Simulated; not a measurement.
# MnRh: the change of cell moment and pressure with volume scale

All results are calculated. Periodic Kohn-Sham DFT of a crystal at fixed atoms, scaled to volume_scale times the given cell; pressure positive in compression, energy less spherical unpolarised free atoms, largest_vzz the field gradient of largest size among the nuclei.

The cell before it is scaled or strained (space group Pm-3m, No. 221):
```
cell vectors (Å)
   3.0440     0.0000     0.0000
   0.0000     3.0440     0.0000
   0.0000     0.0000     3.0440
atoms (fractions of the cell vectors)
Mn  0.00000  0.00000  0.00000
Rh  0.50000  0.50000  0.50000
```

Settings of every row: method frozen-core PAW; functional PBE; relativity scalar; k mesh 12x12x12; filling fermi-dirac; smearing width 0.08 eV; wave cutoff 420 eV; paw set soft_2.

Atom:
| element | start moment (bohr magneton) |
| --- | --- |
| Mn | 4 |
| Rh | 0 |

Limits: with one magnetic atom in the cell only parallel moments are possible.

| row | volume scale | V (Å³/atom) | cell moment (bohr magneton) | pressure (GPa) |
| --- | --- | --- | --- | --- |
| 1 | 0.96 | 13.539 | 4.067 | 5.843 |
| 2 | 0.98 | 13.821 | 4.082 | 1.717 |
| 3 | 1 | 14.103 | 4.096 | -1.956 |
| 4 | 1.02 | 14.385 | ? | ? |
| 5 | 1.04 | 14.667 | 4.122 | -8.074 |

Question: what cell moment and pressure should row 4 give?

Worked fit of cell moment. Take t = volume scale − 0.99. The shown rows have t = -0.03, -0.01, 0.01, 0.05. Their means are 0.005 and 4.0918 bohr magneton; the sums about the means are S_tt = 0.0035 and S_ty = 0.002395, whose ratio is the slope. Least squares give cell moment = 4.0883 + 0.684 × t bohr magneton. The rows lie off it by -0.001, 0.001, 0.001, -0.001. The withheld row has t = 0.03, so the fit gives 4.0883 + 0.684 × (0.03) = 4.109 bohr magneton.

The calculation gave 4.108 bohr magneton. The fit lies 0.001 bohr magneton (1.8 % of the column's range) above it, one unit of the last digit.

Worked fit of pressure. Take u = (V_r/V)^(2/3) − 1 with V_r = 13.962 Å³ an atom, which is twice the finite (Eulerian) strain; such expansions in the strain, on which the Birch-Murnaghan equation of state is built, carry the rest volume and the bulk modulus. The shown rows have u = 0.02072, 0.00679, -0.00668, -0.03231. Least squares give pressure = −0.1738 + 272.473 × u + 865.31 × u² GPa; a straight line predicts inner rows, each left out in turn, worse (root mean square 0.38 against 0.0017 GPa). The rows lie off it by 0.000, 0.001, -0.001, 0.000. The pressure vanishes at u = 0.0006, or V = 13.95 Å³ an atom, and there the bulk modulus at fixed shape and fractions is B = −V dP/dV = (2/3)(1 + u) dP/du = 182 GPa. The withheld row has u = -0.0197, so the fit gives −0.1738 + 272.473 × (-0.0197) + 865.31 × (-0.0197)² = -5.206 GPa.

The calculation gave -5.21 GPa. The fit lies 0.004 GPa (0.029 % of the column's range) above it; its largest miss of a shown row is 0.001 GPa.

Timing: 5 timed runs behind this (inputs of 2 atoms) needed 10 to 27 s of wall time each (median 14 s), on one thread (processor not recorded). The program was a development build.
